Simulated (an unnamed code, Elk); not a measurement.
# Response of ZnSe to small distortions

```yaml
crystal:
  lattice:
    - [0.00000, 2.83380, 2.83380]
    - [2.83380, 0.00000, 2.83380]
    - [2.83380, 2.83380, 0.00000]
  atoms:
    - { symbol: Zn, position: [0.00000, 0.00000, 0.00000] }
    - { symbol: Se, position: [0.75000, 0.75000, 0.75000] }
```

Atom numbers follow the list: Zn1, Se2.

The cell is COD entry 9008857, as deposited and not checked against the literature; nothing was relaxed.

Theory: DFT, PBE, all-electron APW+lo, Dirac cores, scalar-relativistic bands in Elk 11.2.3 with local patches.

Sampling and basis: a Γ-centred 7×7×7 k mesh, Fermi–Dirac smearing of 0.0272 eV, R·Kmax = 8 on the mean sphere radius, lmax = 10, no spin polarisation; the unnamed code's LAPW agrees with Elk's plain run of this crystal within 0.15 eV in the gap (where the two part, Elk's levels and gaps are left out).

Semilocal functionals give too small gaps.

x, y and z are the Cartesian axes of the cell as listed; fractional coordinates follow a strain, and an engineering shear is twice the off-diagonal strain component.

Vzz stands for the principal value of largest size of the field-gradient tensor, whatever its axis.

With z strained by -1.5 % at fixed volume: Vzz in 10²¹ V/m²: Zn1 0 → 0.38 (η = 0.00), Se2 0 → -0.93 (η = 0.00); gap on the k mesh 1.28 → 1.22 eV.

Question: With this change (atom 1 (Zn) moved by (0.1000, 0.0000, 0.0000) Å), what becomes of the field gradients and gap?

Answer: Vzz in 10²¹ V/m²: Zn1 0 → -2.24 (η = 0.83), Se2 0 → 2.06 (η = 1.00); gap on the k mesh 1.28 → 1.19 eV.

Question: With this change (equal xy, yz and zx engineering shear strains of +1.5 %), what becomes of the field gradients and gap?

Answer: Vzz in 10²¹ V/m²: Zn1 0 → 0.85 (η = 0.00), Se2 0 → 1.00 (η = 0.00); gap on the k mesh 1.28 → 1.25 eV.

Question: With this change (equal xy, yz and zx engineering shear strains of -3 %), what becomes of the field gradients and gap?

Answer: Vzz in 10²¹ V/m²: Zn1 0 → -1.71 (η = 0.00), Se2 0 → -2.02 (η = 0.00); gap on the k mesh 1.28 → 1.19 eV.

Question: With this change (equal xy, yz and zx engineering shear strains of -1 %), what becomes of the field gradients and gap?

Answer: Vzz in 10²¹ V/m²: Zn1 0 → -0.57 (η = 0.00), Se2 0 → -0.67 (η = 0.00); gap on the k mesh 1.28 → 1.25 eV.

With equal xy, yz and zx engineering shear strains of +2 %: Vzz in 10²¹ V/m²: Zn1 0 → 1.13 (η = 0.00), Se2 0 → 1.34 (η = 0.00); gap on the k mesh 1.28 → 1.24 eV.

With equal xy, yz and zx engineering shear strains of -2 %: Vzz in 10²¹ V/m²: Zn1 0 → -1.14 (η = 0.00), Se2 0 → -1.34 (η = 0.00); gap on the k mesh 1.28 → 1.22 eV.

Question: With this change (equal xy, yz and zx engineering shear strains of +3 %), what becomes of the field gradients and gap?

Answer: Vzz in 10²¹ V/m²: Zn1 0 → 1.69 (η = 0.00), Se2 0 → 2.01 (η = 0.00); gap on the k mesh 1.28 → 1.21 eV.

Wall times with 2 atoms in the input: unnamed code, 39 s, on one thread of Arm Neoverse N1 (where recorded). The times give a sense of scale. Some hosts were shared, and the unnamed code was a development build.
